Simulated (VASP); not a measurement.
TaRu: equation of state with LDA

TaRu:

```xyz
2
Lattice="3.0074 0.0000 0.0000 0.0000 3.0074 0.0000 0.0000 0.0000 3.3670" Properties=species:S:1:pos:R:3 pbc="T T T"
Ta    1.5037    1.5037    1.6835
Ru    0.0000    0.0000    0.0000
```

```
Program             : VASP 6.6.1
Task                : equation of state
Functional          : LDA
Potentials or basis : VASP PAW LDA potentials, release 64 (Ta_pv, Ru_pv)
Cutoff              : 520 eV
k mesh              : 8 × 8 × 8
Occupations         : fermi-dirac, width 0.05 eV
Spin                : no spin polarisation
```

The equilibrium volume is 15.23 Å³/atom and the bulk modulus at fixed shape and positions is 286 GPa. The pressure derivative of the bulk modulus is 4.2 (rough: it moves with the points fitted).

Energy against volume, from the lowest point:
| volume (Å³/atom) | energy (meV/atom) |
| --- | --- |
| 14.617 | 23.66 |
| 14.922 | 5.79 |
| 15.226 | 0.00 |
| 15.531 | 5.10 |
| 15.835 | 20.02 |

All runs of the series together: 2.2 min on 1 thread of Intel(R) Xeon(R) Platinum 8259CL CPU @ 2.50GHz (Skylake/Cascade Lake) (shared host).

Caveat: the cell was scaled at fixed shape and fractional positions, which overstates the stiffness of a crystal with free parameters, most of all of layers and chains. Spin-orbit coupling is left out, which matters for the levels of Ta.
